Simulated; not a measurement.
# Mo (P6/mmm), axial (c/a) deformation path

Method: DFT PBE, scalar-relativistic, plane waves, PAW. Cutoff 420 eV, Γ-centred 24×24×20 k-points, Gaussian smearing of 0.15 eV. No spin polarisation. Energies are free energies at this smearing, counted from the undisturbed cell; pressure is positive in compression.

Zero of the scan (as given, not relaxed at this level; it stands at 3.1 GPa; this form isn't the usual structure):

```xyz
1
Lattice="2.7355 0.0000 0.0000 -1.3678 2.3690 0.0000 0.0000 0.0000 2.5552" Properties=species:S:1:pos:R:3 pbc="T T T"
Mo    0.0000    0.0000    1.2776
```

At fixed volume and fractional coordinates, lengths along (0.000, 0.000, 1.000) are scaled against those across it; ρ is that ratio over its starting value. The cell is metallic on the mesh throughout.

Task: Over the sampled range (0.850 to 1.200), is the undisturbed cell the lowest point?

Result: No: the energy is lower at ρ = 0.960, -7.3 in ΔE (meV/atom).

The scan:

| ρ | ΔE (meV/atom) |
| --- | --- |
| 0.850 | 185.5 |
| 0.920 | 21.0 |
| 0.960 | -7.3 |
| 1.000 | 0.0 |
| 1.100 | 141.7 |
| 1.200 | 350.9 |

Cost: 6 of the runs behind this (PBE single point) took 3.9 to 4.6 s of wall time each (median 4.3 s), on one thread (processor not recorded). The program was a development build.
